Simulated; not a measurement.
**LaSbTe: convergence with ecutrho ratio**

Input of the first run (ecutrho ratio 4); the others differ in this setting and in those tied to it:

input.yaml

```yaml
crystal:
  lattice:
    - [4.40986852, 0.0, 0.0]
    - [0.0, 4.40986852, 0.0]
    - [0.0, 0.0, 9.73997718]
  atoms:
    - { symbol: La, position: [0.5, 0.0, 0.27767918] }
    - { symbol: La, position: [0.0, 0.5, 0.72232082] }
    - { symbol: Te, position: [0.5, 0.0, 0.62746662] }
    - { symbol: Te, position: [0.0, 0.5, 0.37253338] }
    - { symbol: Sb, position: [0.5, 0.5, 0.0] }
    - { symbol: Sb, position: [0.0, 0.0, 0.0] }
hamiltonian:
  xc: pbesol
  pseudopotentials: { kind: paw }
  hubbard: { sites: [{ species: La, l: f, u_eff: 4.0 }] }
kpoints:
  mp_grid: { grid: [5, 5, 3] }
scf:
  occupations: { method: fermi_dirac, width: 0.05 }
output:
  forces: true
  stress: true
  eigenvalues: true
basis:
  ecutrho_ratio: 4
```

Potentials or basis: built-in PAW.

Run with:

```console
$ dft run input.yaml --threads 2 --pin off --max-ram 5632MiB --backend cpu --events-out ev --progress --plain --runs-dir out
```

The cell is a database's computed one.

Hardware: 2 threads of Intel(R) Xeon(R) Platinum 8259CL CPU @ 2.50GHz (Skylake/Cascade Lake) (shared host).

| ecutrho ratio | energy less the tightest run, at zero smearing (meV/atom) | SCF cycles | CPU time (s) | peak memory (GiB) |
| --- | --- | --- | --- | --- |
| 4 | 0.00 | 10 | 20 | 0.69 |
| 5 | 0.00 | 10 | 21 | 0.72 |
| 6 | 0.00 | 10 | 21 | 0.75 |
| 8 | 0.00 | 10 | 22 | 0.82 |
| 10 | 0.00 | 10 | 23 | 0.89 |
| 12 | 0.00 | 10 | 25 | 1 |

Against the tightest run, the energy stays within 1 meV/atom from 4 on. The tightest run that finished is the yardstick and may itself not be fully converged.

Caveat, for the tightest run too: the magnetic or orbital state may not be the lowest; U without spin polarisation on a metal has little footing; the U is typed as a test and isn't derived for this compound. Spin-orbit coupling is left out, which matters for the levels of La, Sb, Te.
